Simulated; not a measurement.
## HfS2 under changes of volume

One of the cells (23.157 Å³/atom); the others are scaled copies at fixed shape and fractional positions:

```xyz
3
Lattice="3.6397 0.0000 0.0000 -1.8198 3.1520 0.0000 0.0000 0.0000 6.0556" Properties=species:S:1:pos:R:3 pbc="T T T"
Hf    0.0000    0.0000    0.0000
S     0.0000    2.1014    1.4294
S     1.8198    1.0507    4.6262
```

The cell is a database's computed one.

```yaml
Program: an electronic-structure code
Functional: BLYP
Dispersion: D4
Potentials_or_basis: built-in PAW
Cutoff: "420 eV (not typed: the program's choice for these potentials)"
k_mesh: 8 × 8 × 5
Occupations: fermi-dirac, width 0.05 eV
Spin: no spin polarisation
```

```csv
volume (Å³/atom),energy over the lowest point (meV/atom),pressure (GPa),gap on the mesh (eV),largest force (eV/Å)
21.768,45.31,8.6,1.17,1.280
22.231,24.15,6.1,1.19,0.976
22.694,?,?,?,?
23.157,2.13,1.7,1.23,0.429
23.620,0.00,-0.2,1.25,0.183
24.084,3.05,-1.9,1.27,0.046
24.547,10.78,-3.4,1.28,0.259
```

What does the run at 22.694 Å³/atom give?

Energy over the lowest point 9.98 meV/atom; pressure 3.8 GPa; gap on the mesh 1.21 eV; largest force 0.693 eV/Å.

Worked out: A Birch-Murnaghan fit of order 3 (a polynomial in V^(-2/3)) to the other rows has its minimum at 23.57 Å³/atom with B0 = V·E''(V) = 92 GPa and B' = 4.1 at fixed shape and positions, which overstates the stiffness. It gives 9.98 meV/atom at 22.694 Å³/atom, against the run's 9.98, and -dE/dV = 3.8 GPa, against 3.8. A straight line through the other rows of the gap, of slope 0.946 eV per unit of ln V, gives 1.21 eV, against the run's 1.21.

Energies are extrapolated to zero smearing.

Caveats: odd divisions of the mesh miss points on the zone boundary, where band edges often lie, so the gap on the mesh can be too wide; spin-orbit coupling is left out, which moves the levels of the heavy elements; the PAW data sets come from PBE, with cores solved anew for the run's functional, which leaves a small shift of forces and pressure; forces of over 1 eV/Å show positions far from the minimum, so gaps and moduli don't describe the material at rest (some runs).

A mesh can miss the band edges.

Cost: 7 timed runs behind this (BLYP+D4 single point; inputs of 3 atoms) took 1.7 to 2.8 s of wall time each (median 1.9 s), on 2 threads of Arm Neoverse V2. Launch command: `dft run input.yaml --threads 2 --pin off --max-ram 5120MiB --backend cpu --events-out ev --progress --plain --runs-dir out`. The hosts were shared, so the times are rough. The program was a development build.
